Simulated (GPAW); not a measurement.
Pd:

```xyz
1
Lattice="0.0000 1.9465 1.9465 1.9465 0.0000 1.9465 1.9465 1.9465 0.0000" Properties=species:S:1:pos:R:3 pbc="T T T"
Pd    0.0000    0.0000    0.0000
```

| Item | Value |
| --- | --- |
| Program | GPAW 26.7.0 |
| Task | relaxation of cell and atoms |
| Functional | BLYP |
| Dispersion | D4 |
| Potentials or basis | PAW data sets generated in the run's folder for this functional |
| Cutoff | 600 eV |
| Basis | pw |
| k mesh | 12 × 12 × 12 |
| Occupations | fermi-dirac, width 0.05 eV |
| Spin | no spin polarisation |

At the start: pressure 7.7 GPa; volume 14.75 Å³/atom.

Q: How do energy, volume and symmetry change on relaxing?

A: Over 3 steps the energy falls by 13.9 meV/atom and the volume is 15.36 Å³/atom (+4.1 %); space group Fm-3m (No. 225, to 0.05 Å).

The path:
```csv
step,energy change (eV),largest force (eV/Å),pressure (GPa),volume (Å³)
1,0.0000,0.0000,7.70,14.75
2,-0.0130,0.0000,1.89,15.20
3,-0.0139,0.0000,0.13,15.36
```

Final structure:
```
Pd
1.0
     0.00000    1.97305    1.97305
     1.97305    0.00000    1.97305
     1.97305    1.97305    0.00000
Pd
1
Cartesian
  0.0000 0.0000 0.0000
```

Caveat: the real-space grid changes only in steps as the cell moves; pairwise dispersion overbinds metals, which lowers pressure and volume.

The BLYP+D4 cell relaxation behind this took 32 s (wall time) on one thread of Arm Neoverse V1. The host was shared with other jobs, which can slow a run.
